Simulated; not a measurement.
VO2: single point with PBE

Crystal: VO2.

```xyz
6
Lattice="4.4788 0.0000 0.0000 0.0000 4.5295 0.0000 0.0000 0.0000 3.0375" Properties=species:S:1:pos:R:3 pbc="T T T"
V     2.2394    2.2648    0.0000
V     0.0000    0.0000    1.5188
O     3.5394    0.8682    0.0000
O     0.9393    3.6613    0.0000
O     3.1787    3.1329    1.5188
O     1.3000    1.3966    1.5188
```

The cell is a database's computed one.

- Program: an electronic-structure code
- Task: single point
- Functional: PBE
- Potentials or basis: built-in PAW
- Cutoff: 420 eV (not typed: the program's choice for these potentials)
- k mesh: 6 × 6 × 9
- Occupations: gaussian, width 0.013 eV
- Spin: collinear spin, ferromagnetic start
- Starting moments: [2.0, 2.0, 0.0, 0.0, 0.0, 0.0] μB

* Pressure: -8.6 GPa
* Largest force: 0.240 eV/Å
* Band gap on the k mesh: none (metal or under the smearing width)
* Net moment: 2.00 μB per cell
* Absolute moment: 2.56 μB per cell
* Site moments: V +0.85; O -0.06 μB

Forces in eV/Å, atoms in the order of the input:
```
V    0.000  0.000  0.000
V    0.000  0.000  0.000
O    0.219 -0.099  0.000
O   -0.219  0.099  0.000
O   -0.219 -0.099  0.000
O    0.219  0.099  0.000
```

Stress tensor (GPa, compression positive):
```
 -2.39   0.00   0.00
  0.00  -1.80   0.00
  0.00   0.00 -21.52
```

Levels at points of the mesh, in eV from the Fermi level:
Spin up:
```csv
k point,band 24,band 25,band 26,band 27,band 28,band 29
"(0.00, 0.00, 0.00)",-1.12,-0.75,-0.49,-0.37,-0.33,-0.33
"(0.00, -0.50, 0.00)",-1.86,-0.15,-0.15,0.38,0.38,0.93
"(-0.50, 0.00, 0.00)",-1.76,-0.15,-0.15,0.37,0.37,0.94
"(-0.50, -0.50, 0.00)",-2.39,-0.73,-0.73,-0.32,-0.32,1.34
```
Spin down:
```csv
k point,band 22,band 23,band 24,band 25,band 26,band 27
"(0.00, 0.00, 0.00)",-1.68,-1.67,-1.26,0.59,0.70,0.80
"(0.00, -0.50, 0.00)",-3.23,-2.00,-2.00,1.13,1.13,1.56
"(-0.50, 0.00, 0.00)",-3.20,-1.90,-1.90,1.14,1.14,1.55
"(-0.50, -0.50, 0.00)",-2.84,-2.45,-2.45,0.57,0.57,0.93
```

Wall time 4.4 s on 2 threads of AMD EPYC 9R45 96-Core Processor (Zen 5), with other jobs on the host, peak memory 0.59 GiB.

Caveat: the pressure holds a Pulay correction of +0.8 GPa for the finite cutoff; semilocal functionals often make such compounds metallic where correlation or magnetic order opens a gap, which also shifts bond lengths. With open d or f shells a metallic result of PBE can be an artefact of self-interaction; +U or a hybrid may open a gap.
